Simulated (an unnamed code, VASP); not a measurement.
# Al2O3 in VASP and in the unnamed code

```
Al O
1.0
     2.78950    0.00000    0.00000
     0.00000    3.40090    0.00000
     0.00000    0.00000    7.07620
Al O
4 6
Direct
  0.51450 0.79090 0.93480
  0.96930 0.71980 0.28620
  0.02180 0.55150 0.53800
  0.52270 0.40660 0.12740
  0.53440 0.79930 0.40990
  0.39110 0.72440 0.07000
  0.51750 0.22090 0.60130
  0.01210 0.75820 0.75070
  0.44020 0.21330 0.92150
  0.00780 0.17180 0.24850
```

Alike in both runs: task single point; functional PBE; k mesh 6 × 6 × 4; occupations gaussian, width 0.1 eV; no spin polarisation.

|  | VASP | unnamed code |
| --- | --- | --- |
| version | VASP 6.6.1 | unnamed code |
| potentials or method | VASP PAW PBE potentials, release 64 (Al, O) | scalar-relativistic, plane waves, PAW |
| plane-wave cutoff (eV) | 520 | 420 |
| valence electrons in the cell | 48 | 48 |

```csv
,VASP,unnamed code,unnamed code less VASP
gap on the k mesh at the Fermi level (eV),none,none,-
rms of the force components (eV/Å),28.504,37.459,+8.9552
```

Atom by atom the forces differ by 9.377 eV/Å (rms over components). A gap of «none» marks a metal or a gap that the smearing closes.

Caveats: the k mesh is coarse (spacing up to 0.38 Å⁻¹), so the values aren't converged; forces of over 1 eV/Å show positions far from the minimum, so gaps and moduli don't describe the material at rest.

Run times:

|  | VASP | unnamed code |
| --- | --- | --- |
| wall time | not given | 11 s |
| run on | 1 core | 1 thread |
| processor | AMD EPYC 9R14 (Zen 4) | Intel Xeon 6975P-C (Granite Rapids) |
| launch command | `mpirun -np 1 vasp_std > vasp.out` | `dft run input.yaml --threads 1 --pin off --max-ram 2560MiB --backend cpu --events-out ev --progress --plain --runs-dir out` |

Each time is that of a single run on a host shared with other jobs, which can slow it. A run may also have computed things that aren't shown. The unnamed code was a development build. These times show the scale of the cost.
